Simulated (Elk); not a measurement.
## LuSe: equation of state with PBE

The system is LuSe.

```
Lu Se
1.0
     0.00000    2.78800    2.78800
     2.78800    0.00000    2.78800
     2.78800    2.78800    0.00000
Lu Se
1 1
Direct
  0.00000 0.00000 0.00000
  0.50000 0.50000 0.50000
```

- Program: Elk 11.2.3 (patched build)
- Task: equation of state
- Functional: PBE
- Potentials or basis: APW+lo converged
- rgkmax: 10
- k mesh: 8 × 8 × 8
- Occupations: fermi-dirac, width 0.05 eV
- Spin: no spin polarisation
- Muffin-tin radii: Lu 2.66, Se 2.28 bohr
- gmaxvr: 20
- lmaxapw: 10
- lmaxo: 8
- nrmtscf: 1.5
- nxlo: 2
- lorbcnd: yes
- nempty: 8
- epspot: 1e-06
- epsengy: 1e-05
- maxscl: 120
- tforce: yes

The equilibrium volume is 22.45 Å³/atom and the bulk modulus is 80 GPa. The pressure derivative of the bulk modulus is 5.3 (rough: it moves with the points fitted).

Energy against volume, from the lowest point:
```
volume (Å³/atom)  energy (meV/atom)
          20.371              58.86
          20.804              35.16
          21.238              18.31
          21.671               7.11
          22.104               1.30
          22.538               0.00
          22.971               2.88
```

All runs of the series together: 3 min on 4 threads of Arm Neoverse V1, with other jobs on the host.

The run has no spin-orbit coupling, so splittings on Lu are missing. PBE usually gives volumes a little too large and moduli too small.
